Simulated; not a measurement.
Runs of the program on Tl2S. It takes space group P-3m1 (No. 164, trigonal). Conventional cell: a = 4.050 Å, b = 4.050 Å, c = 6.063 Å, α = 90.00°, β = 90.00°, γ = 120.00°. Tl (site symmetry 3m) has 3 S at 2.87 Å as nearest neighbours. S (site symmetry -3m) is surrounded by 6 Tl at 2.87 Å. The cell comes from a database or a generator and needn't be the stable form of this composition.

```csv
share of exact exchange,gap on the mesh (eV),pressure (GPa),largest force (eV/Å)
0.5,none,1.8,(c)
0.4,none,2.0,(b)
0.25,none,2.5,0.08
0.3,none,2.3,(a)
```

Alike in all rows: task single point; level HSE06 form with a typed share of exact exchange; potentials or basis built-in PAW; no spin polarisation; cell as given; k mesh 4 × 4 × 3; cutoff (eV) 420; smearing fermi-dirac 0.05 eV; the mesh is coarse, so values aren't converged.

Problem. Estimate the missing entries.

Solution. (a) 0.06; (b) 0.02; (c) 0.01.

Caveats: all runs use coarse meshes; the PAW data sets come from PBE, with cores solved anew for the run's functional, which leaves a small shift of forces and pressure; the thresholds are loose for stress.

A k mesh can miss the band edges, and the runs leave out spin-orbit coupling on Tl.

A gap of «none» marks a metal or a gap under the smearing width.

Run times: 4 timed runs behind this (inputs of 3 atoms) took 25 to 33 s of wall time each, on 2 threads of Intel Xeon at 2.7 GHz. Launch command: `dft run input.yaml --threads 2 --pin off --max-ram 5632MiB --backend cpu --events-out ev --progress --plain --runs-dir out`. The hosts were shared, so the times are rough. The program was a development build.
